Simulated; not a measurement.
Input and command of a calculation (plane waves; scalar-relativistic PAW potentials unless the input names others):

```yaml
crystal:
  lattice:
    - [3.0338300721, 0.0, 0.0]
    - [0.0, 3.0338300721, 0.0]
    - [0.0, 0.0, 3.0338300721]
  atoms:
    - { symbol: Al, position: [0.0, 0.0, 0.0] }
    - { symbol: Ru, position: [0.5, 0.5, 0.5] }
basis:
  ecutwfc: 420
kpoints:
  mp_grid: { grid: [14, 14, 14], kspacing: 0.3 }
hamiltonian:
  xc: pbe
scf:
  occupations: { method: gaussian, width: 0.1 }
  max_iter: 100
output:
  forces: true
  eigenvalues: true
  stress: true
```

```bash
dft run input.yaml --threads 1 --pin off --max-ram 2560MiB --backend cpu --events-out ev --progress --plain --runs-dir out
```

Problem. What will the program do with this input?

Solution. The program refuses it, because of a mesh typed together with a spacing (kpoints.mp_grid.kspacing: not typed → 0.3). Without that key it is accepted.

Abridged log:
```
Error: invalid value for `kpoints.mp_grid.kspacing`: mutually exclusive with `grid` — set one or the other
```